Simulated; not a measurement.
**Gradients around a point defect in CdSe with La replacing Cd**

Defect: La replacing Cd, cell charge +1, 32 atoms; a supercell of CdSe (wurtzite type, P6_3mc) built from a structure deposited in the COD (the entry's cell lengths or inner coordinates differ somewhat from later room-temperature determinations), with all atoms left at the host's positions.

```yaml
crystal:
  lattice:
    - [8.60000, 0.00000, 0.00000]
    - [-4.30000, 7.44782, 0.00000]
    - [0.00000, 0.00000, 14.04000]
  atoms:
    - { symbol: La, position: [0.16667, 0.33333, 0.00000] }
    - { symbol: Cd, position: [0.16667, 0.33333, 0.50000] }
    - { symbol: Cd, position: [0.16667, 0.83333, 0.00000] }
    - { symbol: Cd, position: [0.16667, 0.83333, 0.50000] }
    - { symbol: Cd, position: [0.66667, 0.33333, 0.00000] }
    - { symbol: Cd, position: [0.66667, 0.33333, 0.50000] }
    - { symbol: Cd, position: [0.66667, 0.83333, 0.00000] }
    - { symbol: Cd, position: [0.66667, 0.83333, 0.50000] }
    - { symbol: Cd, position: [0.33333, 0.16667, 0.25000] }
    - { symbol: Cd, position: [0.33333, 0.16667, 0.75000] }
    - { symbol: Cd, position: [0.33333, 0.66667, 0.25000] }
    - { symbol: Cd, position: [0.33333, 0.66667, 0.75000] }
    - { symbol: Cd, position: [0.83333, 0.16667, 0.25000] }
    - { symbol: Cd, position: [0.83333, 0.16667, 0.75000] }
    - { symbol: Cd, position: [0.83333, 0.66667, 0.25000] }
    - { symbol: Cd, position: [0.83333, 0.66667, 0.75000] }
    - { symbol: Se, position: [0.16667, 0.33333, 0.19250] }
    - { symbol: Se, position: [0.16667, 0.33333, 0.69250] }
    - { symbol: Se, position: [0.16667, 0.83333, 0.19250] }
    - { symbol: Se, position: [0.16667, 0.83333, 0.69250] }
    - { symbol: Se, position: [0.66667, 0.33333, 0.19250] }
    - { symbol: Se, position: [0.66667, 0.33333, 0.69250] }
    - { symbol: Se, position: [0.66667, 0.83333, 0.19250] }
    - { symbol: Se, position: [0.66667, 0.83333, 0.69250] }
    - { symbol: Se, position: [0.33333, 0.16667, 0.44250] }
    - { symbol: Se, position: [0.33333, 0.16667, 0.94250] }
    - { symbol: Se, position: [0.33333, 0.66667, 0.44250] }
    - { symbol: Se, position: [0.33333, 0.66667, 0.94250] }
    - { symbol: Se, position: [0.83333, 0.16667, 0.44250] }
    - { symbol: Se, position: [0.83333, 0.16667, 0.94250] }
    - { symbol: Se, position: [0.83333, 0.66667, 0.44250] }
    - { symbol: Se, position: [0.83333, 0.66667, 0.94250] }
```

Sites (sets of like atoms) are named by element and the number of their first atom in this list.

The defect sits at fractional position (0.1667, 0.3333, 0.0000).

The numbers come from a DFT calculation (PBE, plane waves and PAW, scalar-relativistic, 420 eV cutoff, Γ-centred 3×3×2 k-points, Fermi–Dirac smearing 0.01 eV, cell charge +1).

Conventions: |V_zz| ≥ |V_yy| ≥ |V_xx|, η = (V_xx − V_yy)/V_zz, C_Q = eQV_zz/h.

Moments used: Q(139La) = 206.0 mb. A dash for C_Q marks nuclei without such a moment.

The last gradient column comes from a run on the pure host: its own cell of 4 atoms at the same lattice, PBE, 9×9×5 k-points, atoms as given. Small differences can come from the two k-meshes. The host run has forces up to 0.3 eV/Å, so its positions are off equilibrium and its gradients hang on them. Its pressure is 3 GPa.

(1) What gradients do the nuclei at and around the defect feel?

Results:

(1) The run is not spin-polarised.

```json
{"site": "La", "atoms alike": "1", "distance (Å)": "0.00", "V_zz (10²¹ V/m²)": "2.62", "η": "0.00", "C_Q (MHz)": "13.0", "V_zz (η) in the pure host": "Cd 3.00 (0.00)"}
{"site": "Se26", "atoms alike": "3", "distance (Å)": "2.61", "V_zz (10²¹ V/m²)": "-15.49", "η": "0.22", "C_Q (MHz)": "–", "V_zz (η) in the pure host": "-1.62 (0.00)"}
{"site": "Se17", "atoms alike": "1", "distance (Å)": "2.70", "V_zz (10²¹ V/m²)": "-15.96", "η": "0.00", "C_Q (MHz)": "–", "V_zz (η) in the pure host": "-1.62 (0.00)"}
{"site": "Cd9", "atoms alike": "3", "distance (Å)": "4.30", "V_zz (10²¹ V/m²)": "1.90", "η": "0.89", "C_Q (MHz)": "–", "V_zz (η) in the pure host": "3.00 (0.00)"}
{"site": "Cd10", "atoms alike": "3", "distance (Å)": "4.30", "V_zz (10²¹ V/m²)": "5.71", "η": "0.02", "C_Q (MHz)": "–", "V_zz (η) in the pure host": "3.00 (0.00)"}
{"site": "Cd3", "atoms alike": "3", "distance (Å)": "4.30", "V_zz (10²¹ V/m²)": "-1.98", "η": "0.34", "C_Q (MHz)": "–", "V_zz (η) in the pure host": "3.00 (0.00)"}
{"site": "Se18", "atoms alike": "1", "distance (Å)": "4.32", "V_zz (10²¹ V/m²)": "-0.67", "η": "0.00", "C_Q (MHz)": "–", "V_zz (η) in the pure host": "-1.62 (0.00)"}
{"site": "Se32", "atoms alike": "1", "distance (Å)": "5.03", "V_zz (10²¹ V/m²)": "-4.54", "η": "0.00", "C_Q (MHz)": "–", "V_zz (η) in the pure host": "-1.62 (0.00)"}
{"site": "Se19", "atoms alike": "3", "distance (Å)": "5.08", "V_zz (10²¹ V/m²)": "1.15", "η": "0.62", "C_Q (MHz)": "–", "V_zz (η) in the pure host": "-1.62 (0.00)"}
{"site": "Se31", "atoms alike": "1", "distance (Å)": "7.95", "V_zz (10²¹ V/m²)": "-0.23", "η": "0.00", "C_Q (MHz)": "–", "V_zz (η) in the pure host": "-1.62 (0.00)"}
{"site": "Cd4", "atoms alike": "3", "distance (Å)": "8.23", "V_zz (10²¹ V/m²)": "3.49", "η": "0.04", "C_Q (MHz)": "–", "V_zz (η) in the pure host": "3.00 (0.00)"}
```

The nearest sites are listed, then the nearest (where missing) and the farthest of each element: 11 of 16 sites, with |V_zz| up to 4.20 on the others.

Against the pure host, among the host's own atoms, the gradient tensor moves most on Se26 at 2.61 Å, by 15.96 along its most changed direction (V_zz from -1.62 to -15.49, now along another axis); on Cd4, the farthest listed (8.23 Å), it moves by 0.50. On Se26, Cd3 and Se19 the largest value lies along another axis than in the host, so the two V_zz can't be compared directly.

The impurity has 4 Se at 2.61–2.70 Å.

The defect repeats with the cell of 32 atoms, so it feels its images. Cd3, Se32, Se19, Se31 and Cd4 lie about as near to a second image as to the first, so V_zz and η there (zeros too) aren't those beside a lone defect. A uniform background compensates the cell's charge. Without spin–orbit coupling (the program notes it for Cd and La) the gradients can shift by some per cent, and by up to a factor of two as the program warns. With a gap of 0.8 eV on this mesh, small gradients can still move by 0.1 × 10²¹ V/m² or more as the k-mesh gets denser. The neighbours have not yet relaxed around the defect (largest force 2.4 eV/Å), and relaxing can change the values around it severalfold. Where η is near 1 the sign of V_zz means little.

The run took 83 s of wall time (5.3 min of CPU time) and 5.4 GiB at its peak, on 4 threads of AMD EPYC 7B13 (Zen 3) (x86_64; 8 cores open to the job, memory cap 8.0 GiB, no GPU), a shared host with a load of 0.7 a core.
